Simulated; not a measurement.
# Ge on a Ti site in SrTiO3, calculated

Computed with a plane-wave PAW code (scalar-relativistic, PAW set soft_2): PBEsol, no spin polarisation, 420 eV cutoff, k-mesh 3×3×3.

The relaxed host crystal (Kohn–Sham gap 1.85 eV):

```xyz
5
Lattice="3.8911 0.0000 0.0000 0.0000 3.8911 0.0000 0.0000 0.0000 3.8911" Properties=species:S:1:pos:R:3 pbc="T T T"
Sr    0.0000    0.0000    0.0000
Ti    1.9456    1.9456    1.9456
O     1.9456    0.0000    1.9456
O     1.9456    1.9456    0.0000
O     0.0000    1.9456    1.9456
```

Supercell of 35 atoms, rows of the matrix [[-1,1,-1],[2,1,0],[0,-2,-1]] times the cell vectors; Ge on a Ti site at (0.500, 0.500, 0.500) in fractions of the cell above. Atoms are relaxed at the host's cell. The cell loses 1 of its 7 Ti, so this is a heavily doped crystal.

Distances from the Ge atom (Å), by shell of the perfect crystal:

```csv
shell,perfect crystal,"relaxed, charge 0"
6 O,1.95,1.91
```

```
charge  gap of the cell on the mesh (eV)           carriers
     0                              2.09  none in the bands
```

On this mesh the host's own supercell has a gap of 1.91 eV.

Formation energy of the neutral defect: 4.34 eV, taking atoms from and to the elements' standard states (no corrections for gases), so it belongs to those chemical potentials alone.

Caveats: semilocal functionals make gaps too small, which shifts levels too; small supercell, so energies and levels can be off by tenths of an eV; the atoms kept the symmetry of the start, so a distorted state could lie lower.

Run times: 4 of the runs behind this (inputs of 5 to 35 atoms) took 1.3 to 27 s of wall time each, on 8 threads of Arm Neoverse V2. Among them: PBEsol cell relaxation (5 atoms), 2.6 s; PBEsol single point (35 atoms), 4.3 s; PBEsol relaxation (35 atoms), 27 s. The times give a sense of scale, and aren't a controlled comparison. The machines were shared, so the times are rough. The program was a development build.
